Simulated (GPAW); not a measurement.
# Nb3Sn (Pm-3n) in GPAW: notebook, part 2 of 2

GPAW 26.7.0.

**4. Relaxation of cell and atoms, PBEsol+D3(BJ)**

File run.py:

```python
from ase import Atoms
from ase.calculators.mixing import SumCalculator
from ase.filters import FrechetCellFilter
from ase.io import write
from ase.optimize import BFGS
from dftd3.ase import DFTD3
from gpaw import GPAW, PW, setup_paths

setup_paths.insert(0, '.')

atoms = Atoms(['Sn', 'Sn', 'Nb', 'Nb', 'Nb', 'Nb', 'Nb', 'Nb'],
              cell=[[5.2821, 0.0, 0.0],
                    [0.0, 5.2821, 0.0],
                    [0.0, 0.0, 5.2821]],
              scaled_positions=[[0.5, 0.5, 0.5],
                                [0.0, 0.0, 0.0],
                                [0.0, 0.5, 0.25],
                                [0.0, 0.5, 0.75],
                                [0.5, 0.25, 0.0],
                                [0.75, 0.0, 0.5],
                                [0.5, 0.75, 0.0],
                                [0.25, 0.0, 0.5]],
              pbc=True)

calc = GPAW(mode=PW(600),
            xc='PBEsol',
            kpts={'size': (4, 4, 4), 'gamma': True},
            occupations={'name': 'fermi-dirac', 'width': 0.05},
            nbands=88,
            convergence={'density': 1e-05, 'forces': 0.0001},
            maxiter=150,
            txt='gpaw.txt')
atoms.calc = SumCalculator([calc, DFTD3(method='pbesol', damping='d3bj')])
opt = BFGS(FrechetCellFilter(atoms), trajectory='relax.traj', logfile='-')
done = opt.run(fmax=0.02, steps=60)
calc.write('gs.gpw')
write('result.traj', atoms)
print('Converged:', done)
print('Cell:', atoms.cell.cellpar().round(4))
print('Volume:', round(atoms.get_volume(), 4))
print(atoms.get_scaled_positions().round(5))
```

Potentials or basis: PAW data sets generated in the run's folder for this functional, pw.

The run is started by

```sh
gpaw-setup -f PBEsol Nb Sn
OMP_NUM_THREADS=1 python run.py
```

gpaw.txt:

```text
__  _  _
 | _ |_)|_||  |
 |__||  | ||/\| - 26.7.0

Input parameters:
  mode=PW(ecut=600.0),
  convergence={'density': 1e-05, 'forces': 0.0001},
  kpts=MonkhorstPack(size=(4, 4, 4), gamma=True),
  maxiter=150,
  nbands=88,
  occupations=Occupations(name='fermi-dirac', width=0.05),
  xc=XC(name='PBEsol')

Diagonalizing LCAO Hamiltonian
Converting LCAO to pw mode
    .------------.
   /|            |
  / |            |
 *Nb|            |
 |  |            |
 |  |    Sn      |
 |NbNb-----Nb----.
 | /      Nb    /
 |/     Nb     /
 Sn-----------*

Atoms  # Å, Bohr magnetons
|   | symbol |        x |        y |        z |    initial magnetic moments |
|---|--------|----------|----------|----------|-----------------------------|
| 0 |     Sn | 2.641050 | 2.641050 | 2.641050 | ( 0.0000,  0.0000,  0.0000) |
| 1 |     Sn | 0.000000 | 0.000000 | 0.000000 | ( 0.0000,  0.0000,  0.0000) |
| 2 |     Nb | 0.000000 | 2.641050 | 1.320525 | ( 0.0000,  0.0000,  0.0000) |
| 3 |     Nb | 0.000000 | 2.641050 | 3.961575 | ( 0.0000,  0.0000,  0.0000) |
| 4 |     Nb | 2.641050 | 1.320525 | 0.000000 | ( 0.0000,  0.0000,  0.0000) |
| 5 |     Nb | 3.961575 | 0.000000 | 2.641050 | ( 0.0000,  0.0000,  0.0000) |
| 6 |     Nb | 2.641050 | 3.961575 | 0.000000 | ( 0.0000,  0.0000,  0.0000) |
| 7 |     Nb | 1.320525 | 0.000000 | 2.641050 | ( 0.0000,  0.0000,  0.0000) |

Unit cell  # Å
| periodic |        x |        y |        z |  lengths |    angles |
|----------|----------|----------|----------|----------|-----------|
|      yes | 5.282100 | 0.000000 | 0.000000 | 5.282100 | 90.000000 |
|      yes | 0.000000 | 5.282100 | 0.000000 | 5.282100 | 90.000000 |
|      yes | 0.000000 | 0.000000 | 5.282100 | 5.282100 | 90.000000 |

Number of symmetries: 24
Symmetry operations  # r_c * U_cc + t_c -> r_c
|    | kind |            matrix            |
|----|------|------------------------------|
|  0 |  E   |  1, 0, 0,  0, 1, 0,  0, 0, 1 |
|  1 |  σ   |  1, 0, 0,  0, 1, 0,  0, 0,-1 |
|  2 |  σ   |  1, 0, 0,  0,-1, 0,  0, 0, 1 |
|  3 |  C2  |  1, 0, 0,  0,-1, 0,  0, 0,-1 |
|  4 |  C3  |  0, 1, 0,  0, 0, 1,  1, 0, 0 |
|  5 |  S6  |  0, 1, 0,  0, 0, 1, -1, 0, 0 |
|  6 |  S6  |  0, 1, 0,  0, 0,-1,  1, 0, 0 |
|  7 |  C3  |  0, 1, 0,  0, 0,-1, -1, 0, 0 |
|  8 |  C3  |  0, 0, 1,  1, 0, 0,  0, 1, 0 |
[... 232 lines left out ...]
         Nb
                Sn

         NbNb    Nb
                Nb
               Nb
       Sn

Atoms  # Å, Bohr magnetons
|   | symbol |         x |         y |         z |    initial magnetic moments |
|---|--------|-----------|-----------|-----------|-----------------------------|
| 0 |     Sn |  2.635919 |  2.635919 |  2.635919 | ( 0.0000,  0.0000,  0.0000) |
| 1 |     Sn | -0.000000 | -0.000000 | -0.000000 | ( 0.0000,  0.0000,  0.0000) |
| 2 |     Nb |  0.000000 |  2.635919 |  1.317960 | ( 0.0000,  0.0000,  0.0000) |
| 3 |     Nb | -0.000000 |  2.635919 |  3.953879 | ( 0.0000,  0.0000,  0.0000) |
| 4 |     Nb |  2.635919 |  1.317960 | -0.000000 | ( 0.0000,  0.0000,  0.0000) |
| 5 |     Nb |  3.953879 | -0.000000 |  2.635919 | ( 0.0000,  0.0000,  0.0000) |
| 6 |     Nb |  2.635919 |  3.953879 | -0.000000 | ( 0.0000,  0.0000,  0.0000) |
| 7 |     Nb |  1.317960 | -0.000000 |  2.635919 | ( 0.0000,  0.0000,  0.0000) |

Unit cell  # Å
| periodic |         x |        y |         z |  lengths |    angles |
|----------|-----------|----------|-----------|----------|-----------|
|      yes |  5.271839 | 0.000000 | -0.000000 | 5.271839 | 90.000000 |
|      yes |  0.000000 | 5.271839 |  0.000000 | 5.271839 | 90.000000 |
|      yes | -0.000000 | 0.000000 |  5.271839 | 5.271839 | 90.000000 |

Number of symmetries: 24
[... 172 lines left out ...]
|iter:   8| |  -77.253008c| -8.38c| -5.53c|      |
|iter:   9| |  -77.253008c| -8.76c| -6.09c|-3.59 |
|iter:  10| |  -77.253008c| -9.36c| -6.24c|-3.83 |
|iter:  11| |  -77.253008c| -9.64c| -7.13c|-5.62c|

Converged in 11 steps
Energy contributions relative to reference atoms: (reference = -958963.478680)
[... 64 lines left out ...]
         Nb
               Sn

         NNb    Nb
                Nb
              Nb
       Sn

Atoms  # Å, Bohr magnetons
|   | symbol |         x |         y |         z |    initial magnetic moments |
|---|--------|-----------|-----------|-----------|-----------------------------|
| 0 |     Sn |  2.589352 |  2.589352 |  2.589352 | ( 0.0000,  0.0000,  0.0000) |
| 1 |     Sn | -0.000000 | -0.000000 | -0.000000 | ( 0.0000,  0.0000,  0.0000) |
| 2 |     Nb | -0.000000 |  2.589352 |  1.294675 | ( 0.0000,  0.0000,  0.0000) |
| 3 |     Nb | -0.000000 |  2.589352 |  3.884028 | ( 0.0000,  0.0000,  0.0000) |
| 4 |     Nb |  2.589352 |  1.294675 | -0.000000 | ( 0.0000,  0.0000,  0.0000) |
| 5 |     Nb |  3.884028 | -0.000000 |  2.589352 | ( 0.0000,  0.0000,  0.0000) |
| 6 |     Nb |  2.589352 |  3.884028 | -0.000000 | ( 0.0000,  0.0000,  0.0000) |
| 7 |     Nb |  1.294675 | -0.000000 |  2.589352 | ( 0.0000,  0.0000,  0.0000) |

Unit cell  # Å
| periodic |         x |         y |         z |  lengths |    angles |
|----------|-----------|-----------|-----------|----------|-----------|
|      yes |  5.178703 | -0.000000 |  0.000000 | 5.178703 | 90.000000 |
|      yes | -0.000000 |  5.178703 | -0.000000 | 5.178703 | 90.000000 |
|      yes | -0.000000 | -0.000000 |  5.178703 | 5.178703 | 90.000000 |

Number of symmetries: 24
Symmetry operations  # r_c * U_cc + t_c -> r_c
|    | kind |            matrix            |
|----|------|------------------------------|
|  0 |  E   |  1, 0, 0,  0, 1, 0,  0, 0, 1 |
|  1 |  σ   |  1, 0, 0,  0, 1, 0,  0, 0,-1 |
|  2 |  σ   |  1, 0, 0,  0,-1, 0,  0, 0, 1 |
|  3 |  C2  |  1, 0, 0,  0,-1, 0,  0, 0,-1 |
|  4 |  C3  |  0, 1, 0,  0, 0, 1,  1, 0, 0 |
|  5 |  S6  |  0, 1, 0,  0, 0, 1, -1, 0, 0 |
|  6 |  S6  |  0, 1, 0,  0, 0,-1,  1, 0, 0 |
|  7 |  C3  |  0, 1, 0,  0, 0,-1, -1, 0, 0 |
|  8 |  C3  |  0, 0, 1,  1, 0, 0,  0, 1, 0 |
[... 207 lines left out ...]
No gap
No difference between direct/indirect transitions

Stress tensor  # eV/Ang^3
|         x |         y |         z |
|-----------|-----------|-----------|
| -0.046600 |  0.000000 | -0.000000 |
|  0.000000 | -0.046600 | -0.000000 |
| -0.000000 | -0.000000 | -0.046600 |

Forces  # eV/Ang
|        x |        y |        z |
|----------|----------|----------|
|  0.00000 |  0.00000 |  0.00000 |  # Sn   0
|  0.00000 |  0.00000 |  0.00000 |  # Sn   1
|  0.00000 |  0.00000 | -0.00005 |  # Nb   2
| -0.00000 |  0.00000 |  0.00005 |  # Nb   3
|  0.00000 | -0.00005 | -0.00000 |  # Nb   4
|  0.00005 |  0.00000 |  0.00000 |  # Nb   5
|  0.00000 |  0.00005 |  0.00000 |  # Nb   6
| -0.00005 |  0.00000 |  0.00000 |  # Nb   7

Interpolating wave functions to new cell

         Nb
               Sn

         NNb    Nb
                Nb
              Nb
       Sn

Atoms  # Å, Bohr magnetons
|   | symbol |         x |         y |         z |    initial magnetic moments |
|---|--------|-----------|-----------|-----------|-----------------------------|
| 0 |     Sn |  2.592235 |  2.592235 |  2.592235 | ( 0.0000,  0.0000,  0.0000) |
| 1 |     Sn | -0.000000 | -0.000000 | -0.000000 | ( 0.0000,  0.0000,  0.0000) |
| 2 |     Nb | -0.000000 |  2.592235 |  1.296116 | ( 0.0000,  0.0000,  0.0000) |
| 3 |     Nb | -0.000000 |  2.592235 |  3.888354 | ( 0.0000,  0.0000,  0.0000) |
| 4 |     Nb |  2.592235 |  1.296116 | -0.000000 | ( 0.0000,  0.0000,  0.0000) |
| 5 |     Nb |  3.888354 | -0.000000 |  2.592235 | ( 0.0000,  0.0000,  0.0000) |
| 6 |     Nb |  2.592235 |  3.888354 | -0.000000 | ( 0.0000,  0.0000,  0.0000) |
| 7 |     Nb |  1.296116 | -0.000000 |  2.592235 | ( 0.0000,  0.0000,  0.0000) |

Unit cell  # Å
| periodic |         x |         y |         z |  lengths |    angles |
|----------|-----------|-----------|-----------|----------|-----------|
|      yes |  5.184470 |  0.000000 |  0.000000 | 5.184470 | 90.000000 |
|      yes | -0.000000 |  5.184470 | -0.000000 | 5.184470 | 90.000000 |
|      yes | -0.000000 | -0.000000 |  5.184470 | 5.184470 | 90.000000 |

Number of symmetries: 24
Symmetry operations  # r_c * U_cc + t_c -> r_c
|    | kind |            matrix            |
|----|------|------------------------------|
|  0 |  E   |  1, 0, 0,  0, 1, 0,  0, 0, 1 |
|  1 |  σ   |  1, 0, 0,  0, 1, 0,  0, 0,-1 |
|  2 |  σ   |  1, 0, 0,  0,-1, 0,  0, 0, 1 |
|  3 |  C2  |  1, 0, 0,  0,-1, 0,  0, 0,-1 |
|  4 |  C3  |  0, 1, 0,  0, 0, 1,  1, 0, 0 |
|  5 |  S6  |  0, 1, 0,  0, 0, 1, -1, 0, 0 |
|  6 |  S6  |  0, 1, 0,  0, 0,-1,  1, 0, 0 |
|  7 |  C3  |  0, 1, 0,  0, 0,-1, -1, 0, 0 |
|  8 |  C3  |  0, 0, 1,  1, 0, 0,  0, 1, 0 |
[... 204 lines left out ...]
No gap
No difference between direct/indirect transitions

Stress tensor  # eV/Ang^3
|         x |         y |         z |
|-----------|-----------|-----------|
| -0.042352 |  0.000000 |  0.000000 |
|  0.000000 | -0.042352 | -0.000000 |
|  0.000000 | -0.000000 | -0.042352 |

Forces  # eV/Ang
|        x |        y |        z |
|----------|----------|----------|
|  0.00000 |  0.00000 |  0.00000 |  # Sn   0
|  0.00000 | -0.00000 |  0.00000 |  # Sn   1
| -0.00000 | -0.00000 | -0.00006 |  # Nb   2
| -0.00000 |  0.00000 |  0.00006 |  # Nb   3
|  0.00000 | -0.00006 | -0.00000 |  # Nb   4
|  0.00006 | -0.00000 |  0.00000 |  # Nb   5
|  0.00000 |  0.00006 |  0.00000 |  # Nb   6
| -0.00006 |  0.00000 |  0.00000 |  # Nb   7

# Writing to gs.gpw (mode='')
```

It took 5.3 min on 1 thread of Arm Neoverse V2, shared host; peak memory 0.41 GiB.

Results:

```
Free energy                            : -83.0791 eV
Relaxed volume                         : 17.42 Å³/atom
Relaxed cell                           : a = 5.184 Å, b = 5.184 Å, c = 5.184 Å, α = 90.00°, β = 90.00°, γ = 90.00°
Space group after relaxing (to 0.05 Å) : Pm-3n (No. 223)
Energy gained by relaxing              : 31.5 meV/atom
Ionic steps                            : 4
Pressure after relaxing                : 0.0 GPa
Band gap on the k mesh                 : none (metal or under the smearing width)
Dispersion energy per atom             : -0.734 eV
```

Step by step:
```csv
step,energy change (eV),largest force (eV/Å),pressure (GPa),volume (Å³)
1,0.0000,0.0000,-9.47,147.37
2,-0.0487,0.0000,-8.59,146.52
3,-0.2512,0.0001,0.60,138.89
4,-0.2520,0.0001,-0.03,139.35
```

Final structure:
```
CELL_PARAMETERS angstrom
5.18447 0.00000 0.00000
0.00000 5.18447 0.00000
0.00000 0.00000 5.18447
ATOMIC_POSITIONS crystal
Sn 0.50000 0.50000 0.50000
Sn 0.00000 0.00000 0.00000
Nb 0.00000 0.50000 0.25000
Nb 0.00000 0.50000 0.75000
Nb 0.50000 0.25000 0.00000
Nb 0.75000 0.00000 0.50000
Nb 0.50000 0.75000 0.00000
Nb 0.25000 0.00000 0.50000
```

Caveat: the real-space grid changes only in steps as the cell moves; pairwise dispersion overbinds metals, which lowers pressure and volume.

**5. Relaxation of cell and atoms, PBEsol+D3(BJ)+ATM**

run.py, as its differences from that of step 4:

```diff
@@ -32,3 +32,3 @@
             txt='gpaw.txt')
-atoms.calc = SumCalculator([calc, DFTD3(method='pbesol', damping='d3bj')])
+atoms.calc = SumCalculator([calc, DFTD3(damping='d3bj', params_tweaks=dict(method='pbesol', atm=True))])
 opt = BFGS(FrechetCellFilter(atoms), trajectory='relax.traj', logfile='-')
```

Potentials or basis: PAW data sets generated in the run's folder for this functional, pw.

The run is started by

```sh
gpaw-setup -f PBEsol Nb Sn
OMP_NUM_THREADS=1 python run.py
```

gpaw.txt:

```text
__  _  _
 | _ |_)|_||  |
 |__||  | ||/\| - 26.7.0

Input parameters:
  mode=PW(ecut=600.0),
  convergence={'density': 1e-05, 'forces': 0.0001},
  kpts=MonkhorstPack(size=(4, 4, 4), gamma=True),
  maxiter=150,
  nbands=88,
  occupations=Occupations(name='fermi-dirac', width=0.05),
  xc=XC(name='PBEsol')

Diagonalizing LCAO Hamiltonian
Converting LCAO to pw mode
    .------------.
   /|            |
  / |            |
 *Nb|            |
 |  |            |
 |  |    Sn      |
 |NbNb-----Nb----.
 | /      Nb    /
 |/     Nb     /
 Sn-----------*

Atoms  # Å, Bohr magnetons
|   | symbol |        x |        y |        z |    initial magnetic moments |
|---|--------|----------|----------|----------|-----------------------------|
| 0 |     Sn | 2.641050 | 2.641050 | 2.641050 | ( 0.0000,  0.0000,  0.0000) |
| 1 |     Sn | 0.000000 | 0.000000 | 0.000000 | ( 0.0000,  0.0000,  0.0000) |
| 2 |     Nb | 0.000000 | 2.641050 | 1.320525 | ( 0.0000,  0.0000,  0.0000) |
| 3 |     Nb | 0.000000 | 2.641050 | 3.961575 | ( 0.0000,  0.0000,  0.0000) |
| 4 |     Nb | 2.641050 | 1.320525 | 0.000000 | ( 0.0000,  0.0000,  0.0000) |
| 5 |     Nb | 3.961575 | 0.000000 | 2.641050 | ( 0.0000,  0.0000,  0.0000) |
| 6 |     Nb | 2.641050 | 3.961575 | 0.000000 | ( 0.0000,  0.0000,  0.0000) |
| 7 |     Nb | 1.320525 | 0.000000 | 2.641050 | ( 0.0000,  0.0000,  0.0000) |

Unit cell  # Å
| periodic |        x |        y |        z |  lengths |    angles |
|----------|----------|----------|----------|----------|-----------|
|      yes | 5.282100 | 0.000000 | 0.000000 | 5.282100 | 90.000000 |
|      yes | 0.000000 | 5.282100 | 0.000000 | 5.282100 | 90.000000 |
|      yes | 0.000000 | 0.000000 | 5.282100 | 5.282100 | 90.000000 |

Number of symmetries: 24
Symmetry operations  # r_c * U_cc + t_c -> r_c
|    | kind |            matrix            |
|----|------|------------------------------|
|  0 |  E   |  1, 0, 0,  0, 1, 0,  0, 0, 1 |
|  1 |  σ   |  1, 0, 0,  0, 1, 0,  0, 0,-1 |
|  2 |  σ   |  1, 0, 0,  0,-1, 0,  0, 0, 1 |
|  3 |  C2  |  1, 0, 0,  0,-1, 0,  0, 0,-1 |
|  4 |  C3  |  0, 1, 0,  0, 0, 1,  1, 0, 0 |
|  5 |  S6  |  0, 1, 0,  0, 0, 1, -1, 0, 0 |
|  6 |  S6  |  0, 1, 0,  0, 0,-1,  1, 0, 0 |
|  7 |  C3  |  0, 1, 0,  0, 0,-1, -1, 0, 0 |
|  8 |  C3  |  0, 0, 1,  1, 0, 0,  0, 1, 0 |
[... 232 lines left out ...]
         Nb
                Sn

         NbNb    Nb
[... 303 lines left out ...]
|  5 |  S6  |  0, 1, 0,  0, 0, 1, -1, 0, 0 |
|  6 |  S6  |  0, 1, 0,  0, 0,-1,  1, 0, 0 |
|  7 |  C3  |  0, 1, 0,  0, 0,-1, -1, 0, 0 |
|  8 |  C3  |  0, 0, 1,  1, 0, 0,  0, 1, 0 |
[... 207 lines left out ...]
No gap
No difference between direct/indirect transitions

Stress tensor  # eV/Ang^3
|         x |         y |         z |
|-----------|-----------|-----------|
| -0.037596 |  0.000000 |  0.000000 |
|  0.000000 | -0.037596 | -0.000000 |
|  0.000000 | -0.000000 | -0.037596 |

Forces  # eV/Ang
|        x |        y |        z |
|----------|----------|----------|
|  0.00000 |  0.00000 | -0.00000 |  # Sn   0
|  0.00000 |  0.00000 |  0.00000 |  # Sn   1
|  0.00000 | -0.00000 | -0.00005 |  # Nb   2
|  0.00000 |  0.00000 |  0.00005 |  # Nb   3
|  0.00000 | -0.00005 |  0.00000 |  # Nb   4
|  0.00005 |  0.00000 |  0.00000 |  # Nb   5
|  0.00000 |  0.00005 |  0.00000 |  # Nb   6
| -0.00005 |  0.00000 |  0.00000 |  # Nb   7

Interpolating wave functions to new cell

         Nb
               Sn

         NNb    Nb
                Nb
              Nb
       Sn

Atoms  # Å, Bohr magnetons
|   | symbol |         x |         y |         z |    initial magnetic moments |
|---|--------|-----------|-----------|-----------|-----------------------------|
| 0 |     Sn |  2.597759 |  2.597759 |  2.597759 | ( 0.0000,  0.0000,  0.0000) |
| 1 |     Sn |  0.000000 |  0.000000 | -0.000000 | ( 0.0000,  0.0000,  0.0000) |
| 2 |     Nb | -0.000000 |  2.597759 |  1.298878 | ( 0.0000,  0.0000,  0.0000) |
| 3 |     Nb | -0.000000 |  2.597759 |  3.896640 | ( 0.0000,  0.0000,  0.0000) |
| 4 |     Nb |  2.597759 |  1.298878 | -0.000000 | ( 0.0000,  0.0000,  0.0000) |
| 5 |     Nb |  3.896640 | -0.000000 |  2.597759 | ( 0.0000,  0.0000,  0.0000) |
| 6 |     Nb |  2.597759 |  3.896640 | -0.000000 | ( 0.0000,  0.0000,  0.0000) |
| 7 |     Nb |  1.298878 | -0.000000 |  2.597759 | ( 0.0000,  0.0000,  0.0000) |

Unit cell  # Å
| periodic |         x |         y |         z |  lengths |    angles |
|----------|-----------|-----------|-----------|----------|-----------|
|      yes |  5.195519 |  0.000000 |  0.000000 | 5.195519 | 90.000000 |
|      yes |  0.000000 |  5.195519 | -0.000000 | 5.195519 | 90.000000 |
|      yes | -0.000000 | -0.000000 |  5.195519 | 5.195519 | 90.000000 |

Number of symmetries: 24
Symmetry operations  # r_c * U_cc + t_c -> r_c
|    | kind |            matrix            |
|----|------|------------------------------|
|  0 |  E   |  1, 0, 0,  0, 1, 0,  0, 0, 1 |
|  1 |  σ   |  1, 0, 0,  0, 1, 0,  0, 0,-1 |
|  2 |  σ   |  1, 0, 0,  0,-1, 0,  0, 0, 1 |
|  3 |  C2  |  1, 0, 0,  0,-1, 0,  0, 0,-1 |
|  4 |  C3  |  0, 1, 0,  0, 0, 1,  1, 0, 0 |
|  5 |  S6  |  0, 1, 0,  0, 0, 1, -1, 0, 0 |
|  6 |  S6  |  0, 1, 0,  0, 0,-1,  1, 0, 0 |
|  7 |  C3  |  0, 1, 0,  0, 0,-1, -1, 0, 0 |
|  8 |  C3  |  0, 0, 1,  1, 0, 0,  0, 1, 0 |
[... 206 lines left out ...]
No gap
No difference between direct/indirect transitions

Stress tensor  # eV/Ang^3
|         x |         y |         z |
|-----------|-----------|-----------|
| -0.034377 | -0.000000 |  0.000000 |
| -0.000000 | -0.034377 | -0.000000 |
|  0.000000 | -0.000000 | -0.034377 |

Forces  # eV/Ang
|        x |        y |        z |
|----------|----------|----------|
|  0.00000 |  0.00000 | -0.00000 |  # Sn   0
|  0.00000 |  0.00000 | -0.00000 |  # Sn   1
|  0.00000 |  0.00000 | -0.00000 |  # Nb   2
| -0.00000 |  0.00000 |  0.00000 |  # Nb   3
|  0.00000 | -0.00000 |  0.00000 |  # Nb   4
|  0.00000 | -0.00000 |  0.00000 |  # Nb   5
|  0.00000 |  0.00000 | -0.00000 |  # Nb   6
| -0.00000 | -0.00000 |  0.00000 |  # Nb   7

# Writing to gs.gpw (mode='')
```

Wall time 5.4 min (1 thread of Arm Neoverse V2, shared host); peak memory 0.39 GiB.

Results:

```yaml
Free_energy: -82.5415 eV
Relaxed_volume: 17.53 Å³/atom
Relaxed_cell: a = 5.196 Å, b = 5.196 Å, c = 5.196 Å, α = 90.00°, β = 90.00°, γ = 90.00°
Space_group_after_relaxing_to_0.05_Å: Pm-3n (No. 223)
Energy_gained_by_relaxing: 24.8 meV/atom
Ionic_steps: 4
Pressure_after_relaxing: 0.0 GPa
Band_gap_on_the_k_mesh: none (metal or under the smearing width)
Dispersion_energy_per_atom: -0.662 eV
```

Step by step:
```csv
step,energy change (eV),largest force (eV/Å),pressure (GPa),volume (Å³)
1,0.0000,0.0000,-8.43,147.37
2,-0.0386,0.0000,-7.63,146.61
3,-0.1979,0.0001,0.47,139.88
4,-0.1983,0.0000,-0.02,140.24
```

Final structure:
```yaml
crystal:
  lattice:
    - [5.19552, 0.00000, 0.00000]
    - [0.00000, 5.19552, 0.00000]
    - [0.00000, 0.00000, 5.19552]
  atoms:
    - { symbol: Sn, position: [0.50000, 0.50000, 0.50000] }
    - { symbol: Sn, position: [0.00000, 0.00000, 0.00000] }
    - { symbol: Nb, position: [0.00000, 0.50000, 0.25000] }
    - { symbol: Nb, position: [0.00000, 0.50000, 0.75000] }
    - { symbol: Nb, position: [0.50000, 0.25000, 0.00000] }
    - { symbol: Nb, position: [0.75000, 0.00000, 0.50000] }
    - { symbol: Nb, position: [0.50000, 0.75000, 0.00000] }
    - { symbol: Nb, position: [0.25000, 0.00000, 0.50000] }
```

Caveat: the real-space grid changes only in steps as the cell moves; pairwise dispersion overbinds metals, which lowers pressure and volume.

**6. Summary**

```tsv
level	gap on the mesh (eV)	pressure (GPa)	relaxed volume (Å³/atom)
PBEsol	none	0.1	18.05
PBEsol+D3	none	0.0	17.55
PBEsol+D3(BJ)	none	0.0	17.42
PBEsol+D3(BJ)+ATM	none	0.0	17.53
```

Alike in all rows: task relaxation of cell and atoms; potentials or basis PAW data sets generated in the run's folder for this functional, pw; no spin polarisation; cell relaxed; k mesh 4 × 4 × 4; cutoff (eV) 600; smearing fermi-dirac 0.05 eV.

Caveats: the real-space grid changes only in steps as the cell moves; pairwise dispersion overbinds metals, which lowers pressure and volume (some runs).

Total energies depend on the potentials used, so only differences within one code and one set of settings carry meaning.
